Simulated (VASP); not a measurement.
# BaZrO3 (Pm-3m) in VASP: further runs

One crystal, BaZrO3, is run at these levels: PBEsol; tasks: single point, relaxation of cell and atoms.

Program: VASP 6.6.1. These are calculated values, not measurements. Logs are shortened: lines on timing, memory, paths and dates and some standing lists are left out, and cuts for length are marked.

### 1 The crystal as given

It takes space group Pm-3m (No. 221, cubic). Conventional cell: a = 4.181 Å, b = 4.181 Å, c = 4.181 Å, α = 90.00°, β = 90.00°, γ = 90.00°. Ba (site symmetry m-3m) has 12 O at 2.96 Å as nearest neighbours. Around Zr (site symmetry m-3m) lie 6 O at 2.09 Å. O (site symmetry 4/mmm) is surrounded by 2 Zr at 2.09 Å.

### 2 Single point, PBEsol

Input file INCAR:

```
PREC     = Accurate       # precision mode
ENCUT    = 520            # plane-wave cutoff, eV
EDIFF    = 1E-6           # SCF threshold, eV
ISMEAR   = 0              # smearing method
SIGMA    = 0.02           # smearing width, eV
LREAL    = False          # projectors in reciprocal space
LASPH    = True           # aspherical terms in the spheres
NELM     = 100            # most SCF steps
ALGO     = Normal         # electronic algorithm
ISIF     = 2              # what is computed and relaxed
LWAVE    = False          # write WAVECAR
LCHARG   = False          # write CHGCAR
GGA      = PS             # functional
NBANDS   = 28             # bands
```

Input file KPOINTS:

```
Automatic mesh
0
Gamma
  6 6 6
```

Input file POSCAR:

```
BaZrO3
1.0
    4.1810437360      0.0000000000      0.0000000000
    0.0000000000      4.1810437360      0.0000000000
    0.0000000000      0.0000000000      4.1810437360
Ba Zr O
1 1 3
Direct
    0.0000000000      0.0000000000      0.0000000000
    0.5000000000      0.5000000000      0.5000000000
    0.0000000000      0.5000000000      0.5000000000
    0.5000000000      0.0000000000      0.5000000000
    0.5000000000      0.5000000000      0.0000000000
```

Potentials or basis: VASP PAW PBE potentials, release 64 (Ba_sv, Zr_sv, O).

The run is started by

```
cat potpaw_PBE.64/Ba_sv/POTCAR potpaw_PBE.64/Zr_sv/POTCAR potpaw_PBE.64/O/POTCAR > POTCAR
mpirun -np 1 vasp_std > vasp.out
```

OUTCAR:

```text
PREC = Accurate
   ENCUT = 520
   EDIFF = 1E-6
   ISMEAR = 0
   LREAL = False
   LASPH = True
   NELM = 100
   ISIF = 2
   GGA = PS

 ion  position               nearest neighbor table
   1  0.000  0.000  0.000-   3 2.96   4 2.96   5 2.96   3 2.96   4 2.96   3 2.96   5 2.96   3 2.96
                             4 2.96   5 2.96   4 2.96   5 2.96   2 3.62   2 3.62   2 3.62   2 3.62
   2  0.500  0.500  0.500-   3 2.09   4 2.09   5 2.09   5 2.09   4 2.09   3 2.09   1 3.62   1 3.62
                             1 3.62   1 3.62   1 3.62   1 3.62   1 3.62   1 3.62
   3  0.000  0.500  0.500-   2 2.09   2 2.09   1 2.96   1 2.96   1 2.96   1 2.96
   4  0.500  0.000  0.500-   2 2.09   2 2.09   1 2.96   1 2.96   1 2.96   1 2.96
   5  0.500  0.500  0.000-   2 2.09   2 2.09   1 2.96   1 2.96   1 2.96   1 2.96

  LATTYP: Found a simple cubic cell.
 ALAT       =     4.1810437360

  Lattice vectors:

 A1 = (   4.1810437360,   0.0000000000,   0.0000000000)
 A2 = (   0.0000000000,   4.1810437360,   0.0000000000)
 A3 = (   0.0000000000,   0.0000000000,   4.1810437360)

Analysis of symmetry for initial positions (statically):
=====================================================================
 Subroutine PRICEL returns:
 Original cell was already a primitive cell.

 Routine SETGRP: Setting up the symmetry group for a
 simple cubic supercell.

 Subroutine GETGRP returns: Found 48 space group operations
 (whereof 48 operations were pure point group operations)
 out of a pool of 48 trial point group operations.

The static configuration has the point symmetry O_h .

Analysis of symmetry for dynamics (positions and initial velocities):
=====================================================================
 Subroutine PRICEL returns:
 Original cell was already a primitive cell.

 Routine SETGRP: Setting up the symmetry group for a
 simple cubic supercell.

 Subroutine GETGRP returns: Found 48 space group operations
 (whereof 48 operations were pure point group operations)
 out of a pool of 48 trial point group operations.

The dynamic configuration has the point symmetry O_h .

 Subroutine INISYM returns: Found 48 space group operations
 (whereof 48 operations are pure point group operations),
 and found     1 'primitive' translations

----------------------------------------------------------------------------------------

                                     Primitive cell

  volume of cell :      73.0894

  direct lattice vectors                    reciprocal lattice vectors
     4.181043736  0.000000000  0.000000000     0.239174728  0.000000000  0.000000000
     0.000000000  4.181043736  0.000000000     0.000000000  0.239174728  0.000000000
     0.000000000  0.000000000  4.181043736     0.000000000  0.000000000  0.239174728

  length of vectors
     4.181043736  4.181043736  4.181043736     0.239174728  0.239174728  0.239174728

  position of ions in fractional coordinates (direct lattice)
     0.000000000  0.000000000  0.000000000
     0.500000000  0.500000000  0.500000000
     0.000000000  0.500000000  0.500000000
     0.500000000  0.000000000  0.500000000
     0.500000000  0.500000000  0.000000000

  ion indices of the primitive-cell ions
   primitive index   ion index
                 1           1
                 2           2
                 3           3
                 4           4
                 5           5

----------------------------------------------------------------------------------------

 KPOINTS: Automatic mesh

Automatic generation of k-mesh.
 Grid dimensions read from file:
 generate k-points for:    6    6    6

 Generating k-lattice:

  Cartesian coordinates                     Fractional coordinates (reciprocal lattice)
     0.039862455  0.000000000  0.000000000     0.166666667  0.000000000  0.000000000
     0.000000000  0.039862455  0.000000000     0.000000000  0.166666667  0.000000000
     0.000000000  0.000000000  0.039862455     0.000000000  0.000000000  0.166666667

  Length of vectors
     0.039862455  0.039862455  0.039862455

  Shift w.r.t. Gamma in fractional coordinates (k-lattice)
     0.000000000  0.000000000  0.000000000

 Subroutine IBZKPT returns following result:
 ===========================================

 Found     20 irreducible k-points:

 Following reciprocal coordinates:
            Coordinates               Weight
  0.000000  0.000000  0.000000      1.000000
  0.166667  0.000000  0.000000      6.000000
  0.333333  0.000000  0.000000      6.000000
  0.500000  0.000000  0.000000      3.000000
  0.166667  0.166667  0.000000     12.000000
  0.333333  0.166667  0.000000     24.000000
[... 12 lines left out ...]
  0.500000  0.500000  0.333333      6.000000
  0.500000  0.500000  0.500000      1.000000
   k-points           NKPTS =     20   k-points in BZ     NKDIM =     20   number of bands    NBANDS=     28
   number of dos      NEDOS =    301   number of ions     NIONS =      5
   total plane-waves  NPLWV =  32768
   dimension x,y,z NGX =    32 NGY =   32 NGZ =   32
   dimension x,y,z NGXF=    64 NGYF=   64 NGZF=   64
   ions per type =               1   1   3
   NGX,Y,Z   is equivalent  to a cutoff of  12.72, 12.72, 12.72 a.u.
   NGXF,Y,Z  is equivalent  to a cutoff of  25.45, 25.45, 25.45 a.u.
 SYSTEM =  unknown system
   PREC   = accura    normal or accurate (medium, high low for compatibility)
   ISTART =      0    job   : 0-new  1-cont  2-samecut
   ICHARG =      2    charge: 1-file 2-atom 10-const
   ISPIN  =      1    spin polarized calculation?
   LNONCOLLINEAR =      F non collinear calculations
   LSORBIT =      F    spin-orbit coupling
   LASPH  =      T    aspherical Exc in radial PAW
   ENCUT  =  520.0 eV  38.22 Ry    6.18 a.u.   7.77  7.77  7.77*2*pi/ulx,y,z
   NELM   =    100;   NELMIN=  2; NELMDL= -5     # of ELM steps
   EDIFF  = 0.1E-05   stopping-criterion for ELM
   LREAL  =      F    real-space projection
   EDIFFG = 0.1E-04   stopping-criterion for IOM
   NSW    =      0    number of steps for IOM
   IBRION =     -1    ionic relax: 0-MD 1-quasi-New 2-CG
   NFREE  =      0    steps in history (QN), initial steepest desc. (CG)
   ISIF   =      2    stress and relaxation
   ISYM   =      2    0-nonsym 1-usesym 2-fastsym
   POTIM  = 0.5000    time-step for ionic-motion
   TEBEG  =    0.0;   TEEND  =   0.0 temperature during run
   PSTRESS=    0.0 pullay stress
   NELECT =      40.0000    total number of electrons
   NUPDOWN=      -1.0000    fix difference up-down
   EMIN   =  10.00;   EMAX   =-10.00  energy-range for DOS
   EFERMI =   0.00;   METHOD = LEGACY
   ISMEAR =     0;   SIGMA  =   0.02  broadening in eV -4-tet -1-fermi 0-gaus
   EFERMI_NEDOS =   21; number of points for ismear=-14 and -15
   IALGO  =     38    algorithm
   IMIX   =      4    mixing-type and parameters
     AMIX     =   0.40;   BMIX     =  1.00
     AMIX_MAG =   1.60;   BMIX_MAG =  1.00
  volume/ion in A,a.u.               =      14.62        98.65
  Fermi-wavevector in a.u.,A,eV,Ry     =   1.339091  2.530515 24.397490  1.793165
  Thomas-Fermi vector in A             =   2.467510
   LORBIT       =      0    0 simple, 1 ext, 2 COOP (PROOUT), +10 PAW based schemes
   GGA     = PS    functional components
   LHFCALC =     F    Hartree Fock is set to
   AEXX    =    0.0000 exact exchange contribution
   IVDW    =     0    specifies the selected vdW correction
   LEPSILON=     F    determine dielectric tensor
   LRPA    =     F    only Hartree local field effects (RPA)
 non-spin polarized calculation
 Gauss-broadening in eV      SIGMA  =   0.02
  energy-cutoff  :      520.00
  volume of cell :       73.09
 maximum number of plane-waves:      1984
 NGX is ok and might be reduce to    32
   NGX = 15   NGY = 15   NGZ = 15

 number of electron      40.0000004 magnetization

 Free energy of the ion-electron system (eV)
  ---------------------------------------------------
  ext. energy  EPLUGINS =         0.00000000
  ---------------------------------------------------
  free energy    TOTEN  =       -43.62082981 eV

  energy without entropy =      -43.62082981  energy(sigma->0) =      -43.62082981

 E-fermi :   3.9315     XC(G=0): -11.0592

 val. band max:        3.6872450736   @ k =   0.5000   0.5000   0.5000
 cond. band min:       6.8089592832   @ k =   0.0000   0.0000   0.0000
 fundamental gap:      3.1217142096
 Fermi energy:         3.9315179464

 k-point     1 :       0.0000    0.0000    0.0000
  band No.  band energies     occupation
      1     -43.1420      2.00000
      2     -21.5316      2.00000
      3     -21.3625      2.00000
      4     -21.3625      2.00000
      5     -21.3625      2.00000
      6     -12.6147      2.00000
[... 20 lines left out ...]
     27      11.2321      0.00000
     28      11.2321      0.00000

 k-point     2 :       0.1667    0.0000    0.0000
  band No.  band energies     occupation
      1     -43.1411      2.00000
      2     -21.6047      2.00000
      3     -21.3607      2.00000
      4     -21.3607      2.00000
      5     -21.3404      2.00000
      6     -12.6243      2.00000
[... 20 lines left out ...]
     27      11.2333      0.00000
     28      11.9056      0.00000

 k-point     3 :       0.3333    0.0000    0.0000
  band No.  band energies     occupation
      1     -43.1393      2.00000
      2     -21.7358      2.00000
      3     -21.3569      2.00000
      4     -21.3569      2.00000
      5     -21.3053      2.00000
      6     -12.7377      2.00000
[... 20 lines left out ...]
     27      11.2830      0.00000
     28      11.4782      0.00000

 k-point     4 :       0.5000    0.0000    0.0000
  band No.  band energies     occupation
      1     -43.1384      2.00000
      2     -21.7974      2.00000
      3     -21.3551      2.00000
      4     -21.3551      2.00000
      5     -21.2892      2.00000
      6     -12.8015      2.00000
[... 454 lines left out ...]
     27      11.9634      0.00000
     28      12.6752      0.00000

 k-point    19 :       0.5000    0.5000    0.3333
  band No.  band energies     occupation
      1     -43.1323      2.00000
      2     -21.6108      2.00000
      3     -21.6108      2.00000
      4     -21.5460      2.00000
      5     -21.4027      2.00000
      6     -11.6457      2.00000
[... 20 lines left out ...]
     27      12.2343      0.00000
     28      13.0271      0.00000

 k-point    20 :       0.5000    0.5000    0.5000
  band No.  band energies     occupation
      1     -43.1314      2.00000
      2     -21.6081      2.00000
      3     -21.6081      2.00000
      4     -21.6081      2.00000
      5     -21.3931      2.00000
      6     -11.3478      2.00000
[... 20 lines left out ...]
     27      12.9008      0.00000
     28      12.9008      0.00000

------------------------ aborting loop because EDIFF is reached ----------------------------------------

  FORCE on cell =-STRESS in cart. coord.  units (eV):
  Direction    XX          YY          ZZ          XY          YZ          ZX
  --------------------------------------------------------------------------------------
  -------------------------------------------------------------------------------------
  Total        0.5121754      0.5121754      0.5121754      0.0000000     -0.0000000      0.0000000
  in kB       11.2272954     11.2272954     11.2272954      0.0000000     -0.0000000      0.0000000
  external PRESSURE =      11.2272954 kB  Pullay stress =       0.0000000 kB

 VOLUME and BASIS-vectors are now :
 -----------------------------------------------------------------------------
  energy-cutoff  :      520.00
  volume of cell :       73.09
      direct lattice vectors                 reciprocal lattice vectors
     4.181043736  0.000000000  0.000000000     0.239174728  0.000000000  0.000000000
     0.000000000  4.181043736  0.000000000     0.000000000  0.239174728  0.000000000
     0.000000000  0.000000000  4.181043736     0.000000000  0.000000000  0.239174728

 POSITION                                       TOTAL-FORCE (eV/Angst)
 -----------------------------------------------------------------------------------
      0.00000      0.00000      0.00000         0.000000      0.000000      0.000000
      2.09052      2.09052      2.09052         0.000000      0.000000      0.000000
      0.00000      2.09052      2.09052         0.000000      0.000000      0.000000
      2.09052      0.00000      2.09052         0.000000      0.000000      0.000000
      2.09052      2.09052      0.00000         0.000000      0.000000      0.000000
 -----------------------------------------------------------------------------------
    total drift:                                0.000000     -0.000000     -0.000000

  FREE ENERGIE OF THE ION-ELECTRON SYSTEM (eV)
  ---------------------------------------------------
  free  energy   TOTEN  =       -43.6208298128 eV

  energy  without entropy=      -43.6208298128  energy(sigma->0) =      -43.62082981
```

Run time: 27 s. Hardware: 1 thread of Intel Xeon Platinum 8488C (Sapphire Rapids), shared host; peak memory 0.2 GiB.

What came out:

- Free energy: -43.6208 eV
- Pressure: 1.1 GPa
- Band gap on the k mesh: 3.12 eV, indirect (least direct gap 3.33 eV)

Levels at points of the mesh, in eV from the valence-band top:
```tsv
k point	band 18	band 19	band 20	band 21	band 22	band 23
(0.00, 0.00, 0.00)	-0.21	-0.21	-0.21	3.12	3.12	3.12
(0.50, 0.00, 0.00)	-1.74	-0.44	-0.44	3.58	5.73	5.73
(0.50, 0.50, 0.00)	-0.94	-0.77	-0.08	5.70	5.70	6.46
(0.50, 0.50, 0.50)	0.00	0.00	0.00	5.93	5.93	5.93
```

Caveat: the PAW data sets were made with another functional, which shifts forces and pressure a little; spin-orbit coupling is left out, which moves the levels of the heavy elements.

### 3 Relaxation of cell and atoms, PBEsol

This run uses another cell than the first one, of 14.73 Å³/atom, 1.007 times its volume.

Input file INCAR:

```
PREC = Accurate
ENCUT = 600
EDIFF = 1E-6
ISMEAR = 0
SIGMA = 0.02
LREAL = F
LASPH = T
NELM = 100
ALGO = Normal
ISIF = 3
LWAVE = F
LCHARG = F
GGA = PS
IBRION = 2
NSW = 100
EDIFFG = -0.005
```

KPOINTS is that of step 2.

Edit POSCAR of step 2 so:

```diff
@@ -2,5 +2,5 @@
 1.0
-    4.1810437360      0.0000000000      0.0000000000
-    0.0000000000      4.1810437360      0.0000000000
-    0.0000000000      0.0000000000      4.1810437360
+    4.1913400000      0.0000000000      0.0000000000
+    0.0000000000      4.1913400000      0.0000000000
+    0.0000000000      0.0000000000      4.1913400000
 Ba Zr O
```

Potentials or basis: VASP PAW PBE potentials, release 64 (Ba_sv, Zr_sv, O).

The run is started by

```
cat potpaw_PBE.64/Ba_sv/POTCAR potpaw_PBE.64/Zr_sv/POTCAR potpaw_PBE.64/O/POTCAR > POTCAR
mpirun -np 1 vasp_std > vasp.out
```

Run time: 76 s. Hardware: 1 thread of Intel Xeon Platinum 8488C (Sapphire Rapids), shared host; peak memory 0.24 GiB.

The run converged. Its results:

```
Free energy                            : -43.6296 eV
Relaxed volume                         : 14.71 Å³/atom
Relaxed cell                           : a = 4.189 Å, b = 4.189 Å, c = 4.189 Å, α = 90.00°, β = 90.00°, γ = 90.00°
Space group after relaxing (to 0.05 Å) : Pm-3m (No. 221)
Energy gained by relaxing              : 0.0 meV/atom
Ionic steps                            : 3
Pressure after relaxing                : 0.0 GPa
Band gap on the k mesh                 : 3.11 eV, indirect (least direct gap 3.33 eV)
```

Final structure:
```
Ba Zr O
1.0
     4.18937    0.00000    0.00000
     0.00000    4.18937    0.00000
     0.00000    0.00000    4.18937
Ba Zr O
1 1 3
Direct
  0.00000 0.00000 0.00000
  0.50000 0.50000 0.50000
  0.00000 0.50000 0.50000
  0.50000 0.00000 0.50000
  0.50000 0.50000 0.00000
```

Levels at points of the mesh, in eV from the valence-band top:
```csv
k point,band 16,band 17,band 18,band 19,band 20,band 21,band 22,band 23,band 24
"(0.00, 0.00, 0.00)",-1.00,-1.00,-0.22,-0.22,-0.22,3.11,3.11,3.11,4.55
"(0.50, 0.00, 0.00)",-1.76,-1.76,-1.72,-0.45,-0.45,3.57,5.70,5.70,6.37
"(0.50, 0.50, 0.00)",-2.45,-0.94,-0.94,-0.79,-0.08,5.66,5.66,6.43,6.46
"(0.50, 0.50, 0.50)",-2.56,-2.56,0.00,0.00,0.00,5.91,5.91,5.91,7.01
```

Caveat: the PAW data sets were made with another functional, which shifts forces and pressure a little; spin-orbit coupling is left out, which moves the levels of the heavy elements. A k mesh can miss the band edges.
